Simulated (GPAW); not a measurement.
AlAs:

```
As Al
1.0
     0.00000    2.83040    2.83040
     2.83040    0.00000    2.83040
     2.83040    2.83040    0.00000
As Al
1 1
Direct
  0.75000 0.75000 0.75000
  0.00000 0.00000 0.00000
```

Program: GPAW 26.7.0. Alike in all runs: task single point; no spin polarisation; cell as given.

**Question.** Order these runs on this cell by their pressure, lowest first.
A. level LDA; potentials or basis the program's PAW data sets (release 1.2.1) made for this functional, pw; k mesh 7 × 7 × 7; cutoff (eV) 450; smearing fermi-dirac 0.05 eV; maxiter 80
B. level PBE; potentials or basis GPAW PAW data sets (gpaw-data 1.2.1), pw; k mesh 8 × 8 × 8; cutoff (eV) 600; smearing gaussian 0.03 eV; maxiter 150
C. level RPBE; potentials or basis the program's PAW data sets (release 1.2.1) made for this functional, pw; k mesh 8 × 8 × 8; cutoff (eV) 600; smearing gaussian 0.05 eV; maxiter 150

**Answer.** A (-1.0 GPa), B (2.9 GPa), C (4.5 GPa).

Caveats: the cutoff is short for stress and forces, so pressures can be off by a GPa or more (some runs).

Wall time of the runs with 2 atoms in the input: LDA single point, 3.4 s on one thread of Arm Neoverse V2; PBE single point, 10 s on one thread of Arm Neoverse V1; RPBE single point, 10 s on one thread of Arm Neoverse V1. This isn't a like-for-like benchmark. The hosts were shared with other jobs, which can slow a run.
